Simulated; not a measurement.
# ScGe (Cmcm): a series of runs, part 2 of 2

Earlier steps stand in the parts before.

## (4) Relaxation of cell and atoms, LDA, target pressure 20 GPa, at which the enthalpy is minimised

File input.yaml:

```yaml
crystal:
  lattice:
    - [2.0048454203, -5.0508365081, 0.0]
    - [2.0048454203, 5.0508365081, 0.0]
    - [0.0, 0.0, 3.77495441]
  atoms:
    - { symbol: Ge, position: [0.41049283, 0.58950717, 0.75] }
    - { symbol: Ge, position: [0.58950717, 0.41049283, 0.25] }
    - { symbol: Sc, position: [0.13699073, 0.86300927, 0.75] }
    - { symbol: Sc, position: [0.86300927, 0.13699073, 0.25] }
hamiltonian:
  xc: lda
  pseudopotentials: { kind: paw }
kpoints:
  mp_grid: { grid: [5, 5, 5] }
scf:
  occupations: { method: fermi_dirac, width: 0.05 }
output:
  forces: true
  stress: true
  eigenvalues: true
  write_density: true
  write_potential: true
  elf: true
  volumetric_format: npy
relax:
  f_tol: 0.01
  max_steps: 40
  cell: { stress_tol: 0.05, p_target: 20.0 }
```

Potentials or basis: built-in PAW.

Launch:

```sh
dft run input.yaml --threads 2 --pin off --max-ram 5632MiB --backend cpu --events-out ev --progress --plain --runs-dir out
```

The program printed:

```text
Warning: RAYON_NUM_THREADS=2 ignored (pool sized by the plan → 2); use --threads N
Engine: dft, aarch64-unknown-linux-gnu
Pseudopotentials: kind: paw
Pseudopotential: Ge, paw, valence charge 14, recommended cutoff 420 eV (normal), Ge.paw
Pseudopotential: Sc, paw, valence charge 11, recommended cutoff 420 eV (normal), Sc.paw
Functional definition: SPW92
  exchange = slater_x
  correlation = pw_c
Crystal: 4 atoms, lattice volume = 76.451 Å³
Basis set: ecut = 420 eV, 1483 PW (Γ)
Bands: 30, of which v1, the nominal top of the filled ones, is band 25 counted from 1 (24 counted from 0)
Symmetry: 8 space group operations
Space group: Cmcm (ITA 63), of the structure as read, at distance tolerance 4.2e-5 Å
k-points: 27 of 125
Non-local potential: Ge, projectors of the file, l = 0: 2, l = 1: 2, l = 2: 3, l = 3: 1
Non-local potential: Sc, projectors of the file, l = 0: 3, l = 1: 2, l = 2: 3, l = 3: 1
PAW form: soft (Blöchl's): semilocal exchange-correlation on the pseudo side does not see the compensation charge
PAW frozen core: Ge, regenerated for the run's functional, and the local potential with it (the file was generated under x = pbe(κ = 0.804, μ = 0.2195149727645171), c = pbe(β = 0.06672455060314922))
PAW frozen core: Sc, regenerated for the run's functional, and the local potential with it (the file was generated under x = pbe(κ = 0.804, μ = 0.2195149727645171), c = pbe(β = 0.06672455060314922))
PAW one-centre angular grid: Ge, 590 points (default); XC on 64 Gauss nodes
PAW one-centre angular grid: Sc, 590 points (default); XC on 64 Gauss nodes
Initial density: superposition of atomic densities (neutral atoms: chi_scale 0, normalization atom), corrected by the library's trained network
Initial wavefunctions: pseudopotential atomic-orbital guess
Functional: x = slater, c = lda
SCF iter   1: F=—  HF=-12613.167365 eV  |F-HF|=—  |Δ(HF+E_count)|=         —  Δρ=5.71e-3  dr2=1.69e-2  ethr=1.77e-3  ⟨swp⟩=5.3  Hψ=3230  notcnv=0
preconditioner: auto → Resta (q_TF=auto, 2.542 Å⁻¹)  ε∞=2.9  [insulator: Δε(μ)=0.242 eV  Ē_g=20.807 eV  σ=0.050 eV  W_gap=0.75  n_scr=26 (ndim 8)  ℏωp=28.8 eV  f_vac=0.000  D(μ)=1.49/eV (n_scr^D=8)  ε∞_Penn≈2.9]
[... 101 lines left out ...]
SCF converged after 6 iterations
Free energy (F): -12612.727136 eV
Harris-Foulkes:  -12612.727136 eV  (|F-HF|=0.00e0)
Internal energy: -12612.715704 eV  (E = F + TS)
E sigma→0 (E₀):  -12612.721420 eV
Entropy (-TS):   -0.011432 eV (-2.858 meV/atom)
Fermi energy:    14.201078 eV
--- Per-component energies (eV) ---
  E_band       = -351.741202
  E_kinetic    = 767.630985
  E_local      = -5549.032112  (includes V_loc(G=0)·N_el)
  E_nonlocal   = 1018.864065
  E_hartree    = 2341.436359
  E_xc         = -367.664288
  E_vxc        = -401.641917  (∫ρ·V_xc dr)
  E_paw        = -5703.976778  (= ΣΔE_a)
  E_vpaw       = -870.435551  (= ΣTr[D̂ρ^β])
  E_aug_tail   = 0.000638  (compensation charges beyond the density's cutoff)
  E_ewald      = -5124.401071
  E_core_change = 4.426498  (= ΣΔE_core)
  E_smearing   = -0.011432  (= −TS)
  E_closure    = -0.000000  (closes the sum)
  Σ components = -12612.727136   (vs F -12612.727136, Δ=0.00e0)
--- Forces (eV/Å), atoms counted from 1 ---
  atom   1  Ge    -0.00000000     0.00133974    -0.00000000
  atom   2  Ge     0.00000000    -0.00133974     0.00000000
  atom   3  Sc    -0.00000000    -0.00134326     0.00000000
  atom   4  Sc     0.00000000     0.00134326    -0.00000000
  max |Σ_I F_I| component: 2.78e-17 eV/Å
--- Stress (GPa, compression-positive) ---
       20.008990       0.000000      -0.000000
        0.000000      19.989440       0.000000
       -0.000000       0.000000      20.013982
  P = ⅓ Tr σ = 20.0041 GPa (200.041 kbar)
--- Band table (eV; the first three rows and the last of 27) ---
  k-point 0: bands = ["-33.9555", "-33.8811", "-13.1599", "-12.9834", "-12.9457", "-12.9216", "-12.7773", "-12.7717", "-10.2055", "-10.1349", "-10.0394", "-10.0259", "-9.9962", "-9.9472", "-9.9251", "-9.8994", "-9.8884", "-9.8380", "1.9386", "7.0368", "10.8410", "12.4385", "13.1087", "13.1346", "14.5348", "15.0494", "15.5369", "16.5158", "16.7688", "17.0386"]
  k-point 1: bands = ["-33.9453", "-33.8850", "-13.1209", "-12.9848", "-12.9807", "-12.9350", "-12.8400", "-12.8095", "-10.1857", "-10.1080", "-10.0319", "-10.0145", "-10.0014", "-9.9386", "-9.9236", "-9.9074", "-9.8829", "-9.8500", "2.4423", "7.0940", "10.6553", "11.1658", "12.2671", "13.9071", "13.9865", "14.3734", "15.6538", "16.8606", "16.9967", "17.1916"]
  k-point 2: bands = ["-33.9215", "-33.8984", "-13.0276", "-13.0221", "-12.9812", "-12.9622", "-12.9575", "-12.8967", "-10.1315", "-10.0677", "-10.0453", "-9.9917", "-9.9810", "-9.9806", "-9.9133", "-9.9035", "-9.8735", "-9.8659", "3.8681", "5.8913", "10.2234", "11.5343", "12.1727", "12.6672", "12.6813", "13.4485", "17.2126", "17.4543", "17.5432", "17.7683"]
  k-point 26: bands = ["-33.9133", "-33.9062", "-13.1593", "-13.1278", "-12.9893", "-12.9479", "-12.8338", "-12.8057", "-10.1308", "-10.0690", "-10.0279", "-10.0038", "-9.9909", "-9.9732", "-9.9096", "-9.8977", "-9.8749", "-9.8669", "4.2970", "6.1928", "8.7459", "10.3975", "12.6407", "13.1396", "13.6109", "14.4004", "15.8548", "16.7862", "16.9426", "17.2700"]
--- Relaxed structure (7 steps of the walk, 7 accepted, 1 SCFs on fresh bases) ---
  F+E_penalty+E_count = -12612.72713591 eV   max|allowed force component| = 1.343e-3 eV/Å   (the final SCF, on the basis selected at the relaxed cell)
  cell:  # Å, volume = 62.4955 Å³
    - [1.8634931307010987, -4.720073643722257, 0.0]
    - [1.8634931307010987, 4.720073643722257, 0.0]
    - [0.0, 0.0, 3.5525662718630837]
  atoms:
    - { symbol: Ge, position: [0.41037672927030855, 0.5896232707296912, 0.7500000000000001] }
    - { symbol: Ge, position: [0.5896232707296912, 0.41037672927030855, 0.25000000000000006] }
    - { symbol: Sc, position: [0.13757565078161443, 0.8624243492183856, 0.7500000000000001] }
    - { symbol: Sc, position: [0.8624243492183856, 0.13757565078161443, 0.25000000000000006] }
```

Wall time 18 s (2 threads of Arm Neoverse V1, shared host); peak memory 0.4 GiB.

Results:

| Property | Result |
| --- | --- |
| Free energy | -12612.7271 eV |
| Relaxed volume | 15.62 Å³/atom |
| Relaxed cell | a = 5.075 Å, b = 5.075 Å, c = 3.553 Å, α = 90.00°, β = 90.00°, γ = 136.91° |
| Space group after relaxing (to 0.05 Å) | Cmcm (No. 63) |
| Energy change on relaxing (the enthalpy is what falls) | +108.9 meV/atom |
| Ionic steps | 8 |
| Pressure after relaxing | 20.0 GPa |
| Band gap on the k mesh | none (metal or under the smearing width) |

The path:
```
step  energy change (eV)  largest force (eV/Å)  volume (Å³)
   1              0.0000                0.1167        76.45
   2              0.1019                0.1468        66.02
   3              0.5866                0.1436        61.38
   4              0.4297                0.1501        62.54
   5              0.4306                0.0208        62.52
   6              0.4330                0.0048        62.50
   7              0.4335                0.0013        62.50
   8              0.4356                0.0013        62.50
```

Final structure:
```
CELL_PARAMETERS angstrom
1.86349 -4.72007 0.00000
1.86349 4.72007 0.00000
0.00000 0.00000 3.55257
ATOMIC_POSITIONS crystal
Ge 0.41038 0.58962 0.75000
Ge 0.58962 0.41038 0.25000
Sc 0.13758 0.86242 0.75000
Sc 0.86242 0.13758 0.25000
```

Caveat: the volume moved by over 15 %; the plane-wave basis is chosen anew once the cell has moved, so the energies of steps on either side of that aren't comparable; the PAW data sets come from PBE, with cores solved anew for the run's functional, which leaves a small shift of forces and pressure.

## (5) Relaxation of cell and atoms, LDA, target pressure 30 GPa, at which the enthalpy is minimised

Edit input.yaml of step 4 so:

```diff
@@ -28,2 +28,2 @@
   max_steps: 40
-  cell: { stress_tol: 0.05, p_target: 20.0 }
+  cell: { stress_tol: 0.05, p_target: 30.0 }
```

Launch:

```sh
dft run input.yaml --threads 2 --pin off --max-ram 5632MiB --backend cpu --events-out ev --progress --plain --runs-dir out
```

Wall time 19 s (2 threads of Arm Neoverse V1, shared host); peak memory 0.4 GiB.

The run converged. Its results:

```
Free energy                                            : -12612.2575 eV
Relaxed volume                                         : 14.87 Å³/atom
Relaxed cell                                           : a = 4.994 Å, b = 4.994 Å, c = 3.499 Å, α = 90.00°, β = 90.00°, γ = 137.04°
Space group after relaxing (to 0.05 Å)                 : Cmcm (No. 63)
Energy change on relaxing (the enthalpy is what falls) : +226.3 meV/atom
Ionic steps                                            : 8
Pressure after relaxing                                : 30.0 GPa
Band gap on the k mesh                                 : none (metal or under the smearing width)
```

Step by step:
```tsv
step	energy change (eV)	largest force (eV/Å)	volume (Å³)
1	0.0000	0.1167	76.45
2	0.1043	0.1135	65.97
3	1.2530	0.1283	57.78
4	0.8822	0.2462	59.60
5	0.9032	0.0262	59.46
6	0.9036	0.0146	59.46
7	0.9028	0.0011	59.46
8	0.9053	0.0010	59.46
```

Final structure:
```yaml
crystal:
  lattice:
    - [1.82860, -4.64746, 0.00000]
    - [1.82860, 4.64746, 0.00000]
    - [0.00000, 0.00000, 3.49850]
  atoms:
    - { symbol: Ge, position: [0.41044, 0.58956, 0.75000] }
    - { symbol: Ge, position: [0.58956, 0.41044, 0.25000] }
    - { symbol: Sc, position: [0.13810, 0.86190, 0.75000] }
    - { symbol: Sc, position: [0.86190, 0.13810, 0.25000] }
```

Levels at points of the mesh, in eV from the Fermi level:
| k point | band 22 | band 23 | band 24 | band 25 | band 26 | band 27 | band 28 | band 29 |
| --- | --- | --- | --- | --- | --- | --- | --- | --- |
| (0.00, 0.00, 0.00) | -1.74 | -1.15 | -1.05 | 0.36 | 0.96 | 1.41 | 2.44 | 2.74 |

Caveat: the volume moved by over 15 %; the plane-wave basis is chosen anew once the cell has moved, so the energies of steps on either side of that aren't comparable; the PAW data sets come from PBE, with cores solved anew for the run's functional, which leaves a small shift of forces and pressure.

## (6) Overview

| cell | target pressure (GPa) | gap on the mesh (eV) | pressure (GPa) |
| --- | --- | --- | --- |
| relaxed to 5 GPa | 5 | none | 5.0 |
| relaxed to 10 GPa | 10 | none | 10.0 |
| relaxed to 20 GPa | 20 | none | 20.0 |
| relaxed to 30 GPa | 30 | none | 30.0 |

Alike in all rows: task relaxation of cell and atoms; level LDA; potentials or basis built-in PAW; no spin polarisation; k mesh 5 × 5 × 5; cutoff (eV) 420; smearing fermi-dirac 0.05 eV.

Caveats: the plane-wave basis is chosen anew once the cell has moved, so the energies of steps on either side of that aren't comparable; the PAW data sets come from PBE, with cores solved anew for the run's functional, which leaves a small shift of forces and pressure; the volume moved by over 15 % (some runs).

Total energies depend on the potentials used, so only differences within one code and one set of settings carry meaning.
